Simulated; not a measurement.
# Structure relaxation of RhSe2

Computed with DFT PBE, scalar-relativistic, plane waves, PAW. Cutoff 420 eV, Γ-centred k mesh, Gaussian smearing, no spin polarisation in the final step.

The start is a database structure of RhSe2, space group Pnma (No. 62).

```
CELL_PARAMETERS angstrom
21.10271 0.00000 0.00000
0.00000 3.72899 0.00000
0.00000 0.00000 5.99537
ATOMIC_POSITIONS crystal
Rh 0.57554 0.25000 0.07460
Rh 0.07554 0.25000 0.42540
Rh 0.42446 0.75000 0.92540
Rh 0.92446 0.75000 0.57460
Rh 0.80530 0.25000 0.05616
Rh 0.30530 0.25000 0.44384
Rh 0.19470 0.75000 0.94384
Rh 0.69470 0.75000 0.55616
Se 0.85972 0.25000 0.43029
Se 0.35972 0.25000 0.06971
Se 0.14028 0.75000 0.56971
Se 0.64028 0.75000 0.93029
Se 0.73667 0.75000 0.17926
Se 0.23667 0.75000 0.32074
Se 0.26333 0.25000 0.82074
Se 0.76333 0.25000 0.67926
Se 0.87858 0.75000 0.95278
Se 0.37858 0.75000 0.54722
Se 0.12142 0.25000 0.04722
Se 0.62142 0.25000 0.45278
Se 0.50730 0.75000 0.22380
Se 0.00730 0.75000 0.27620
Se 0.49270 0.25000 0.77620
Se 0.99270 0.25000 0.72380
```

Steps on the 2×10×6 mesh (24 atoms). 4 of 8 steps are shown, and the free energy counts from the last. Trial steps that were taken back and renewals of the plane-wave basis can be among the rows.

```json
{"step": "1", "ΔF (meV/atom)": "3.6", "V (Å³/atom)": "19.66", "P (GPa)": "2.14", "largest force component (eV/Å)": "0.128"}
{"step": "2", "ΔF (meV/atom)": "1.4", "V (Å³/atom)": "20.21", "P (GPa)": "-0.85", "largest force component (eV/Å)": "0.096"}
{"step": "3", "ΔF (meV/atom)": "0.3", "V (Å³/atom)": "20.02", "P (GPa)": "-0.16", "largest force component (eV/Å)": "0.056"}
{"step": "8", "ΔF (meV/atom)": "0.0", "V (Å³/atom)": "19.99", "P (GPa)": "0.00", "largest force component (eV/Å)": "0.001"}
```

A final relaxation ran on a 2×10×6 mesh. The relaxed crystal, Pnma (No. 62):

Space group Pnma (No. 62). a = 21.095 Å, b = 3.777 Å, c = 6.022 Å, α = 90.00°, β = 90.00°, γ = 90.00°
```json
{"atom": "Rh", "site": "4c", "symmetry": ".m.", "x": "0.5751", "y": "0.2500", "z": "0.0834"}
{"atom": "Rh", "site": "4c", "symmetry": ".m.", "x": "0.8063", "y": "0.2500", "z": "0.0699"}
{"atom": "Se", "site": "4c", "symmetry": ".m.", "x": "0.8603", "y": "0.2500", "z": "0.4437"}
{"atom": "Se", "site": "4c", "symmetry": ".m.", "x": "0.7379", "y": "0.7500", "z": "0.1939"}
{"atom": "Se", "site": "4c", "symmetry": ".m.", "x": "0.8794", "y": "0.7500", "z": "0.9635"}
{"atom": "Se", "site": "4c", "symmetry": ".m.", "x": "0.5056", "y": "0.7500", "z": "0.2234"}
```

- Volume per atom: 19.99 Å³
- Density: 7.22 g/cm³
- Energy over the elements: -0.44 eV/atom
- Gap on the 2×10×6 mesh: 0 eV (a metal)

Formation energies are uncorrected and refer to the elements' standard structures at the same level.

The final run used a 2×10×6 mesh on its 24-atom cell and 0.10 eV smearing. For metals, differences of a few meV/atom aren't resolved.

Symmetry constrained the relaxation, so the result can be a saddle point.

Timing: 4 timed runs behind this needed 2.7 s to 7.9 min of wall time each, on 1 to 8 threads of Arm Neoverse V2 (where recorded). Among them: PBE single point, 59 s on 8 threads; PBE cell relaxation, 7.9 min on 8 threads. Launch command of the longest: `dft run input.yaml --threads 8 --pin off --max-ram 20480MiB --backend cpu --events-out ev --progress --plain --runs-dir out`. Each time covers all that its run computed. Some hosts were shared, and the program was a development build.
